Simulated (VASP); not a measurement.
# HfB (Fm-3m) in VASP: a series of runs, part 2 of 2

VASP 6.6.1. Earlier steps stand in the parts before.

## (5) Single point, PBE

Contents of INCAR:

```
  PREC = Accurate
  ENCUT = 520
  EDIFF = 1E-6
  ISMEAR = 1
  SIGMA = 0.1
  LREAL = False
  LASPH = True
  NELM = 60
  ALGO = Fast
  ISIF = 2
  LWAVE = False
  LCHARG = False
  GGA = PE
  NBANDS = 14
```

Contents of KPOINTS:

```
Automatic mesh
0
Gamma
  5 5 5
```

Contents of POSCAR:

```
HfB
1.0
    0.0000000000      2.3100000000      2.3100000000
    2.3100000000      0.0000000000      2.3100000000
    2.3100000000      2.3100000000      0.0000000000
Hf B
1 1
Direct
    0.5000000000      0.5000000000      0.5000000000
    0.0000000000      0.0000000000      0.0000000000
```

Potentials or basis: VASP PAW PBE potentials, release 64 (Hf_pv, B).

Command:

```console
> cat potpaw_PBE.64/Hf_pv/POTCAR potpaw_PBE.64/B/POTCAR > POTCAR
> mpirun -np 1 vasp_std > vasp.out
```

OUTCAR:

```text
PREC = Accurate
   ENCUT = 520
   EDIFF = 1E-6
   ISMEAR = 1
   LREAL = False
   LASPH = True
   NELM = 60
   ISIF = 2
   GGA = PE

 ion  position               nearest neighbor table
   1  0.500  0.500  0.500-   2 2.31   2 2.31   2 2.31   2 2.31   2 2.31   2 2.31
   2  0.000  0.000  0.000-   1 2.31   1 2.31   1 2.31   1 2.31   1 2.31   1 2.31

  LATTYP: Found a face centered cubic cell.
 ALAT       =     4.6200000000

  Lattice vectors:

 A1 = (   0.0000000000,   2.3100000000,   2.3100000000)
 A2 = (   2.3100000000,   0.0000000000,   2.3100000000)
 A3 = (   2.3100000000,   2.3100000000,   0.0000000000)

Analysis of symmetry for initial positions (statically):
=====================================================================
 Subroutine PRICEL returns:
 Original cell was already a primitive cell.

 Routine SETGRP: Setting up the symmetry group for a
 face centered cubic supercell.

 Subroutine GETGRP returns: Found 48 space group operations
 (whereof 48 operations were pure point group operations)
 out of a pool of 48 trial point group operations.

The static configuration has the point symmetry O_h .

Analysis of symmetry for dynamics (positions and initial velocities):
=====================================================================
 Subroutine PRICEL returns:
 Original cell was already a primitive cell.

 Routine SETGRP: Setting up the symmetry group for a
 face centered cubic supercell.

 Subroutine GETGRP returns: Found 48 space group operations
 (whereof 48 operations were pure point group operations)
 out of a pool of 48 trial point group operations.

The dynamic configuration has the point symmetry O_h .

 Subroutine INISYM returns: Found 48 space group operations
 (whereof 48 operations are pure point group operations),
 and found     1 'primitive' translations

----------------------------------------------------------------------------------------

                                     Primitive cell

  volume of cell :      24.6528

  direct lattice vectors                    reciprocal lattice vectors
     0.000000000  2.310000000  2.310000000    -0.216450216  0.216450216  0.216450216
     2.310000000  0.000000000  2.310000000     0.216450216 -0.216450216  0.216450216
     2.310000000  2.310000000  0.000000000     0.216450216  0.216450216 -0.216450216

  length of vectors
     3.266833329  3.266833329  3.266833329     0.374902772  0.374902772  0.374902772

  position of ions in fractional coordinates (direct lattice)
     0.500000000  0.500000000  0.500000000
     0.000000000  0.000000000  0.000000000

  ion indices of the primitive-cell ions
   primitive index   ion index
                 1           1
                 2           2

----------------------------------------------------------------------------------------

 KPOINTS: Automatic mesh

Automatic generation of k-mesh.
 Grid dimensions read from file:
 generate k-points for:    5    5    5

 Generating k-lattice:

  Cartesian coordinates                     Fractional coordinates (reciprocal lattice)
    -0.043290043  0.043290043  0.043290043     0.200000000  0.000000000  0.000000000
     0.043290043 -0.043290043  0.043290043     0.000000000  0.200000000  0.000000000
     0.043290043  0.043290043 -0.043290043     0.000000000  0.000000000  0.200000000

  Length of vectors
     0.074980554  0.074980554  0.074980554

  Shift w.r.t. Gamma in fractional coordinates (k-lattice)
     0.000000000  0.000000000  0.000000000

[... 22 lines left out ...]
   ions per type =               1   1
   NGX,Y,Z   is equivalent  to a cutoff of  12.21, 12.21, 12.21 a.u.
   NGXF,Y,Z  is equivalent  to a cutoff of  24.43, 24.43, 24.43 a.u.
 SYSTEM =  unknown system
   PREC   = accura    normal or accurate (medium, high low for compatibility)
   ISTART =      0    job   : 0-new  1-cont  2-samecut
   ICHARG =      2    charge: 1-file 2-atom 10-const
   ISPIN  =      1    spin polarized calculation?
   LNONCOLLINEAR =      F non collinear calculations
   LSORBIT =      F    spin-orbit coupling
   LASPH  =      T    aspherical Exc in radial PAW
   ENCUT  =  520.0 eV  38.22 Ry    6.18 a.u.   6.07  6.07  6.07*2*pi/ulx,y,z
   NELM   =     60;   NELMIN=  2; NELMDL= -5     # of ELM steps
   EDIFF  = 0.1E-05   stopping-criterion for ELM
   LREAL  =      F    real-space projection
   EDIFFG = 0.1E-04   stopping-criterion for IOM
   NSW    =      0    number of steps for IOM
   IBRION =     -1    ionic relax: 0-MD 1-quasi-New 2-CG
   NFREE  =      0    steps in history (QN), initial steepest desc. (CG)
   ISIF   =      2    stress and relaxation
   ISYM   =      2    0-nonsym 1-usesym 2-fastsym
   POTIM  = 0.5000    time-step for ionic-motion
   TEBEG  =    0.0;   TEEND  =   0.0 temperature during run
   PSTRESS=    0.0 pullay stress
   NELECT =      13.0000    total number of electrons
   NUPDOWN=      -1.0000    fix difference up-down
   EMIN   =  10.00;   EMAX   =-10.00  energy-range for DOS
   EFERMI =   0.00;   METHOD = LEGACY
   ISMEAR =     1;   SIGMA  =   0.10  broadening in eV -4-tet -1-fermi 0-gaus
   EFERMI_NEDOS =   21; number of points for ismear=-14 and -15
   IALGO  =     68    algorithm
   IMIX   =      4    mixing-type and parameters
     AMIX     =   0.40;   BMIX     =  1.00
     AMIX_MAG =   1.60;   BMIX_MAG =  1.00
  volume/ion in A,a.u.               =      12.33        83.18
  Fermi-wavevector in a.u.,A,eV,Ry     =   1.322617  2.499383 23.800871  1.749315
  Thomas-Fermi vector in A             =   2.452285
   LORBIT       =      0    0 simple, 1 ext, 2 COOP (PROOUT), +10 PAW based schemes
   GGA     = PE    functional components
   LHFCALC =     F    Hartree Fock is set to
   AEXX    =    0.0000 exact exchange contribution
   IVDW    =     0    specifies the selected vdW correction
   LEPSILON=     F    determine dielectric tensor
   LRPA    =     F    only Hartree local field effects (RPA)
 non-spin polarized calculation
 RMM-DIIS sequential band-by-band and
 Methfessel and Paxton  Order N= 1 SIGMA  =   0.10
  energy-cutoff  :      520.00
  volume of cell :       24.65
 maximum number of plane-waves:       678
   NGX = 13   NGY = 13   NGZ = 13

 number of electron      13.0000002 magnetization

 Free energy of the ion-electron system (eV)
  ---------------------------------------------------
  ext. energy  EPLUGINS =         0.00000000
  ---------------------------------------------------
  free energy    TOTEN  =       -17.16558955 eV

  energy without entropy =      -17.16026617  energy(sigma->0) =      -17.16381509

 E-fermi :   5.3547     XC(G=0): -12.3043

 val. band max:        4.8911453266   @ k =   0.2000   0.0000   0.0000
 cond. band min:       5.3621401016   @ k =   0.4000   0.2000   0.0000
 fundamental gap:      0.4709947751
 Fermi energy:         5.3547363138

 k-point     1 :       0.0000    0.0000    0.0000
  band No.  band energies     occupation
      1     -23.1905      2.00000
      2     -23.1905      2.00000
      3     -23.1905      2.00000
      4      -4.4434      2.00000
      5       7.3198     -0.00000
      6       7.3198     -0.00000
      7       7.3198     -0.00000
      8       9.0943      0.00000
      9       9.0943      0.00000
     10       9.0943      0.00000
     11       9.3443      0.00000
     12       9.3443      0.00000
     13      16.8038      0.00000
     14      18.1464      0.00000
[... 139 lines left out ...]
      1     -23.7311      2.00000
      2     -23.5632      2.00000
      3     -23.3976      2.00000
      4      -0.5390      2.00000
      5       2.7256      2.00000
      6       3.8413      2.00000
      7       4.6907      2.00000
      8       9.5691      0.00000
      9      11.3755      0.00000
     10      13.1355      0.00000
     11      13.6625      0.00000
     12      17.0829      0.00000
     13      19.6390      0.00000
     14      21.2833      0.00000

------------------------ aborting loop because EDIFF is reached ----------------------------------------

  FORCE on cell =-STRESS in cart. coord.  units (eV):
  Direction    XX          YY          ZZ          XY          YZ          ZX
  --------------------------------------------------------------------------------------
  -------------------------------------------------------------------------------------
  Total        4.8573766      4.8573766      4.8573766      0.0000000      0.0000000      0.0000000
  in kB      315.6795310    315.6795310    315.6795310      0.0000000      0.0000000      0.0000000
  external PRESSURE =     315.6795310 kB  Pullay stress =       0.0000000 kB

 VOLUME and BASIS-vectors are now :
 -----------------------------------------------------------------------------
  energy-cutoff  :      520.00
  volume of cell :       24.65
      direct lattice vectors                 reciprocal lattice vectors
     0.000000000  2.310000000  2.310000000    -0.216450216  0.216450216  0.216450216
     2.310000000  0.000000000  2.310000000     0.216450216 -0.216450216  0.216450216
     2.310000000  2.310000000  0.000000000     0.216450216  0.216450216 -0.216450216

 POSITION                                       TOTAL-FORCE (eV/Angst)
 -----------------------------------------------------------------------------------
      2.31000      2.31000      2.31000         0.000000     -0.000000     -0.000000
      0.00000      0.00000      0.00000         0.000000      0.000000      0.000000
 -----------------------------------------------------------------------------------
    total drift:                               -0.000000     -0.000000      0.000000

  FREE ENERGIE OF THE ION-ELECTRON SYSTEM (eV)
  ---------------------------------------------------
  free  energy   TOTEN  =       -17.1655895510 eV

  energy  without entropy=      -17.1602661747  energy(sigma->0) =      -17.16381509
```

Run time: 3.8 s. Hardware: 1 thread of Intel Xeon Platinum 8488C (Sapphire Rapids), shared host; peak memory 0.13 GiB.

Results:

| Item | Value |
| --- | --- |
| Free energy | -17.1656 eV |
| Pressure | 31.6 GPa |
| Band gap on the k mesh | none (metal or under the smearing width) |

Caveat: the k mesh is coarse (spacing up to 0.47 Å⁻¹), so the values aren't converged; the pressure on the cell as given is tens of GPa. Spin-orbit coupling is left out, which matters for the levels of Hf.

## (6) Overview

```csv
level,gap on the mesh (eV),pressure (GPa)
r2SCAN,none,30.5
revPBE,none,34.4
PBEsol,none,25.5
PBE,none,31.6
```

Alike in all rows: task single point; potentials or basis VASP PAW PBE potentials, release 64 (Hf_pv, B); no spin polarisation; cell as given; k mesh 5 × 5 × 5; cutoff (eV) 520; smearing methfessel-paxton 0.1 eV; the mesh is coarse, so values aren't converged.

Caveats: all runs use coarse meshes; the pressure on the cell as given is tens of GPa (some runs); the PAW data sets were made with another functional, which shifts forces and pressure a little (some runs); so large a pressure means that the cell lies far from this level's equilibrium, or that cutoff or potentials fall short (some runs); the potentials were made for another functional, which shifts forces and pressure (some runs).

Total energies depend on the potentials used, so only differences within one code and one set of settings carry meaning.
